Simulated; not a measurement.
# Ac under changes of volume

One of the cells (38.201 Å³/atom); the others are scaled copies at fixed shape and fractional positions:

```
Ac
1.0
     0.00000    2.67309    2.67309
     2.67309    0.00000    2.67309
     2.67309    2.67309    0.00000
Ac
1
Direct
  0.00000 0.00000 0.00000
```

| Item | Value |
| --- | --- |
| Program | unnamed code |
| Functional | r2SCAN |
| Potentials or basis | built-in PAW earlier set |
| Cutoff | 590 eV (not typed: the program's choice for these potentials) |
| k mesh | 9 × 9 × 9 |
| Occupations | fermi-dirac, width 0.05 eV |
| Spin | no spin polarisation |

| volume (Å³/atom) | energy over the lowest point (meV/atom) | pressure (GPa) |
| --- | --- | --- |
| 35.953 | ? | ? |
| 36.702 | 103.63 | 7.1 |
| 37.451 | 72.37 | 6.3 |
| 38.201 | 45.02 | 5.6 |
| 38.950 | 21.06 | 4.9 |
| 39.699 | 0.00 | 4.3 |

Problem. What does the run at 35.953 Å³/atom give?

Solution. Energy over the lowest point 139.03 meV/atom; pressure 8.0 GPa.

Worked out: A Birch-Murnaghan fit of order 3 (a polynomial in V^(-2/3)) to the other rows has no minimum within the range. It gives 139.46 meV/atom at 35.953 Å³/atom, against the run's 139.03, and -dE/dV = 8.2 GPa, against 8.0.

Energies are extrapolated to zero smearing.

Caveats: the magnetic or orbital state may not be the lowest; the PAW data sets come from PBE, with cores solved anew for the run's functional, which leaves a small shift of forces and pressure.

Timing: 6 timed runs behind this (r2SCAN single point) took 2.8 to 3.1 s of wall time each (median 3 s), on 2 threads of Arm Neoverse V1. Launch command: `dft run input.yaml --threads 2 --pin off --max-ram 5632MiB --backend cpu --events-out ev --progress --plain --runs-dir out`. The hosts were shared, so the times are rough. The program was a development build.
